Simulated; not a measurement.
Crystal: NbB2.

```
Nb B
1.0
     3.08600    0.00000    0.00000
    -1.54300    2.67255    0.00000
     0.00000    0.00000    3.30600
Nb B
1 2
Direct
  0.00000 0.00000 0.00000
  0.66667 0.33333 0.50000
  0.33333 0.66667 0.50000
```

Program: an electronic-structure code. Alike in all runs: spin SOC, no magnetisation; cell as given. Hardware: 2 threads of Arm Neoverse V2, on a shared host.

**Question.** Order these runs on this cell by their wall time, lowest first.
A. task single point; level revPBE+D3(BJ); potentials or basis built-in PAW; k mesh 10 × 10 × 8; cutoff (eV) 420; smearing gaussian 0.05 eV; mesh quality not flagged
B. task projected density of states; level PBE0+D4; potentials or basis built-in PAW; k mesh 6 × 6 × 5; cutoff (eV) 420; smearing gaussian 0.15 eV; other keys crystal.symmetry = detect False; scf.initial_density.chi_scale = 0.1; mesh quality coarse
C. task single point; level revPBE+U; potentials or basis PseudoDojo standard (PBE files); U Nb d U = 4.5 eV; k mesh 10 × 10 × 8; cutoff (eV) 1116; smearing gaussian 0.1 eV; hubbard projectors atomic; double counting fll (the default); mesh quality not flagged

**Answer.** A (5.5 s), C (16 s), B (320 s).

Caveats: some runs use coarse meshes; U without spin polarisation on a metal has little footing (some runs); the U is typed as a test and isn't derived for this compound (some runs).

Runs at the PBE level aren't shown here.
